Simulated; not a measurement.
## ZrNi: enthalpy against pressure

ZrNi, Cmcm, a = 3.254 Å, b = 9.877 Å, c = 4.021 Å. The structure is a COD entry; whether it is the stable form wasn't checked. The program: PBEsol, PAW, 420 eV, Γ-centred 14×14×10 mesh on 4 atoms, Gaussian smearing 0.10 eV; no spin polarisation. Cell and atoms are relaxed at each pressure, and no other structure is tried, so the rows at high pressure may lie past a change of phase. y is the enthalpy over the state at zero pressure; there V0 = 16.155 Å³/atom. The pressures are the targets, met within 0.05 GPa.

| P (GPa) | y (eV/atom) |
| --- | --- |
| -2.0 | -0.2030 |
| 0.0 | 0.0000 |
| 2.0 | 0.2004 |
| 5.0 | 0.4962 |
| 10.0 | 0.9782 |
| 20.0 | ? |
| 40.0 | 3.6411 |

Question: Fit y = c1 P + c2 P² + c3 P³ to the other rows, say what c1 and c2 mean, and predict the missing value.

Answer: Least squares on the rows shown. y = 0.10081 P − 0.00031768 P² + 1.8282×10⁻⁶ P³. Since dH/dP = V, c1 is V0: 0.10081 eV/GPa × 160.2 = 16.150 Å³ against 16.155; c2 = −V0/(2B0) gives B0 = 159 GPa, where a Birch–Murnaghan fit to the volumes of the same runs (not shown) gives 151 GPa: a cubic over this range folds the higher terms into c2. At P = 20.0 the fit asked for gives 1.9038 eV/atom. The run gave 1.9056 eV/atom, so the fit is 0.0018 eV/atom too low, 0.047 % of the span of the series, against an rms of 0.00008 eV/atom on the fitted rows. With a term in P⁴ added, a fit to the same known rows predicts 1.9066 eV/atom, a smaller miss on the other side.

The mesh isn't the same in all rows (14×14×10, 14×14×12).

Run times: 6 of the runs behind this (inputs of 4 atoms) needed 3.3 to 4.8 min of wall time each (median 3.6 min), on one thread of Arm Neoverse V2. Launch command: `dft run input.yaml --threads 1 --pin off --max-ram 2560MiB --backend cpu --events-out ev --progress --plain --runs-dir out`. The hosts were shared with other jobs. The program was a development build.
